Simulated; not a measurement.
# CrWN2: the effect of starting spin order

Crystal: CrWN2.

```
CELL_PARAMETERS angstrom
1.42846 0.82472 5.32955
-1.42846 0.82472 5.32955
0.00000 -1.64944 5.32955
ATOMIC_POSITIONS crystal
W 0.00161 0.00161 0.00161
Cr 0.16791 0.16791 0.16791
N 0.75263 0.75263 0.75263
N 0.58305 0.58305 0.58305
```

The cell comes from a database or a generator and needn't be the stable form of this composition.

Alike in all runs:

```yaml
Program: an electronic-structure code
Task: single point
Functional: PBEsol
Potentials_or_basis: built-in PAW
Cutoff: "420 eV (not typed: the program's choice for these potentials)"
k_mesh: 11 × 11 × 11
Occupations: fermi-dirac, width 0.05 eV
```

| starting spin order | spin | starting moments | energy over the lowest run (meV/atom) | final net moment (μB) | final largest site moment (μB) |
| --- | --- | --- | --- | --- | --- |
| spin off | no spin polarisation | - | ? | ? | ? |
| fm | collinear spin, ferromagnetic start | [0.0, 3.0, 0.0, 0.0] μB | 0.0 | 1.53 | 1.29 |
| random | collinear spin, random start | [0.0, -1.42, 0.0, 0.0] μB | 0.0 | -1.53 | 1.29 |
| ferromagnetic start, larger moments | collinear spin, ferromagnetic start | [0.0, 4.5, 0.0, 0.0] μB | 0.0 | 1.53 | 1.29 |

What does the run with starting spin order spin off give?

Energy over the lowest run 0.8 meV/atom; final net moment 0.00 μB; final largest site moment 0.00 μB.

Caveats: a cell with one magnetic atom can't hold antiferromagnetic order, which such compounds often take (some runs).

Run times: 4 timed runs behind this (PBEsol single point; inputs of 4 atoms) took 4.9 to 24 s of wall time each, on 2 threads of Intel Xeon Platinum 8375C (Ice Lake). Launch command: `dft run input.yaml --threads 2 --pin off --max-ram 5632MiB --backend cpu --events-out ev --progress --plain --runs-dir out`. The hosts were shared, and the program was a development build.
